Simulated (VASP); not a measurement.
Write the native input for VASP 6.6.1 that does the following.

| Property | Result |
| --- | --- |
| Task | single point |
| Functional | PBE |
| Potentials or basis | VASP PAW PBE potentials, release 64 (Ru_pv, Al) |
| Cutoff | 900 eV |
| k mesh | 10 × 10 × 10 |
| Occupations | methfessel-paxton, width 0.05 eV |
| Spin | no spin polarisation |
| Further INCAR settings | ADDGRID = False; ALGO = Normal; EDIFF = 1e-08 |

The structure of Al2Ru lies in POSCAR:

```
Al2Ru
1.0
   -1.5604216200      1.5604216200      4.2218055900
    1.5604216200     -1.5604216200      4.2218055900
    1.5604216200      1.5604216200     -4.2218055900
Ru Al
1 2
Direct
    0.0000000000      0.0000000000      0.0000000000
    0.3407978100      0.3407978100      0.0000000000
    0.6592021900      0.6592021900      0.0000000000
```

The cell comes from a database or a generator and needn't be the stable form of this composition.

These files were run (other wordings do the same):

INCAR

```
PREC = Accurate
ENCUT = 900
EDIFF = 1E-8
ISMEAR = 1
SIGMA = 0.05
LREAL = F
LASPH = T
NELM = 100
ALGO = Normal
ISIF = 2
LWAVE = F
LCHARG = F
GGA = PE
ADDGRID = F
```

KPOINTS

```
regular mesh
0
Gamma
  10 10 10
```

Potentials or basis: VASP PAW PBE potentials, release 64 (Ru_pv, Al).

The run is started by

```bash
$ cat potpaw_PBE.64/Ru_pv/POTCAR potpaw_PBE.64/Al/POTCAR > POTCAR
$ mpirun -np 1 vasp_std > vasp.out
```

Results of the run:

| Item | Value |
| --- | --- |
| Pressure | 4.0 GPa |
| Largest force | 0.059 eV/Å |
| Band gap on the k mesh | none (metal or under the smearing width) |

Run time: 2.5 min on 1 thread of Intel(R) Xeon(R) 6975P-C (Granite Rapids), with other jobs on the host, peak memory 0.39 GiB.
